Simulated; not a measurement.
Level of theory: DFT, r²SCAN, scalar-relativistic, collinear spin; plane waves to 500 eV with PAW datasets, 8×8×4 k-mesh, Gaussian smearing of 0.05 eV; PAW files: the program's generated set soft_2.

A compound EuMg2X2 has these computed properties.

- Space group: P-3m1 (No. 164)
- Conventional cell: a = 4.797 Å, b = 4.797 Å, c = 7.861 Å, α = 90.00°, β = 90.00°, γ = 120.00°
- Volume: 31.33 Å³/atom
- Band gap: 0.16 eV
- Smallest direct gap: 0.28 eV (over both spins)
- Magnetic state: ferromagnetic (the only order tried)
- Site spin moments: Eu 6.95 μB
- Spin moment of the cell: 7.00 μB
- Bader charges: Eu 1.33; Mg 1.52; X -2.19 e
- f electrons (orthogonalised atomic orbitals): Eu 6.98
- Formation energy from the elements (0 K, uncorrected): -0.74 eV/atom
- Bulk modulus (Birch–Murnaghan): 38 GPa
- Pressure derivative B0′: 4.2

Sites: Eu on 1a, Mg on 2d, X on 2d.

Q: Which element is X?
A. Tl
B. Pb
C. At
D. Bi

A: D. X is Bi, so the compound is EuMg2Bi2.

The chain of runs began from a measured cell (COD), expanded in volume.

Semilocal functionals without a U place occupied f levels too high and empty ones too low, so gaps that touch them come out too small. Spin–orbit coupling, which matters for such heavy elements, is left out. The run wasn't fully tested for a lower electronic state. Site moments are of spin, integrated over atomic spheres. Spin–orbit coupling shifts the heavy anion's p levels by more than this gap and may close it. No antiparallel order was tried.

Timing: 6 of the runs behind this (inputs of 5 atoms) needed 63 to 78 s of wall time each (median 65 s), on 4 threads of Arm Neoverse V2. Launch command: `dft run input.yaml --threads 4 --pin off --max-ram 7168MiB --backend cpu --events-out ev --progress --plain --runs-dir out`. The hosts were shared with other jobs. The program was a development build.
